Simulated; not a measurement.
SrCd2P2 (P-3m1) from a database of computed structures was relaxed with 4 functionals in a PAW code, cell and atoms free, the symmetry of the start kept (meshes: PBE 6×6×4, r2SCAN 6×6×4, PBEsol 6×6×4, LDA 6×6×4). Calculated for a static, non-magnetic cell.

The PBE result:
```cif
data_structure
_symmetry_space_group_name_H-M 'P-3m1'
_symmetry_Int_Tables_number 164
_cell_length_a 4.3795
_cell_length_b 4.3795
_cell_length_c 7.3193
_cell_angle_alpha 90.000
_cell_angle_beta 90.000
_cell_angle_gamma 120.000
_cell_volume 121.58
loop_
_atom_site_label
_atom_site_type_symbol
_atom_site_symmetry_multiplicity
_atom_site_Wyckoff_symbol
_atom_site_fract_x
_atom_site_fract_y
_atom_site_fract_z
_atom_site_occupancy
Sr1 Sr 1 a 0.00000 0.00000 0.00000 1
Cd1 Cd 2 d 0.33333 0.66667 0.63539 1
P1 P 2 d 0.66667 0.33333 0.74716 1
```

The symmetry is P-3m1 (No. 164, trigonal); a = 4.380 Å, c = 7.319 Å in the conventional setting, 24.32 Å³ an atom. Sr is surrounded by 6 P at 3.13 Å; Cd is surrounded by 4 P at 2.66–2.80 Å; P is surrounded by 4 Cd at 2.66–2.80 Å and 3 Sr at 3.13 Å.

(1) Order the functionals by the relaxed volume, smallest first.
A. PBE
B. r2SCAN
C. PBEsol
D. LDA

(2) How does the cell change with PBEsol?

(3) How does the cell change with LDA?

(4) Held at the r2SCAN cell, what mean stress do LDA and PBE find, and does its sign point to their own minimum?

Answers

(1) D (22.33 Å³/atom), C (23.11 Å³/atom), B (23.99 Å³/atom), A (24.32 Å³/atom).

(2) a = 4.309 Å, c = 7.183 Å; the volume differs by -5.0 % from PBE's. Sr is surrounded by 6 P at 3.08 Å; Cd is surrounded by 4 P at 2.62–2.75 Å; P is surrounded by 4 Cd at 2.62–2.75 Å and 3 Sr at 3.08 Å.

(3) a = 4.263 Å, c = 7.093 Å; the volume differs by -8.2 % from PBE's. Around Sr lie 6 P at 3.04 Å; around Cd lie 4 P at 2.59–2.72 Å; around P lie 4 Cd at 2.59–2.72 Å and 3 Sr at 3.04 Å.

(4) Yes. LDA -4.18 GPa, and its relaxed volume is -7.0 % from r2SCAN's; PBE +0.88 GPa, and its relaxed volume is +1.3 % from r2SCAN's. Compression counts positive, so a positive stress asks for a larger cell.

Wall time of the runs with 5 atoms in the input: LDA single point, 5.1 s; PBE band structure, 8.2 s; PBE relaxation, 8.2 s; PBEsol relaxation, 9.6 s; LDA relaxation, 10 s; r2SCAN relaxation, 21 s. They ran on 4 threads of Arm Neoverse V2. Launch command: `dft run input.yaml --threads 4 --pin off --max-ram 5529MiB --backend cpu --events-out ev --progress --plain --runs-dir out`. This isn't a like-for-like benchmark. The hosts were shared with other jobs. The program was a development build.
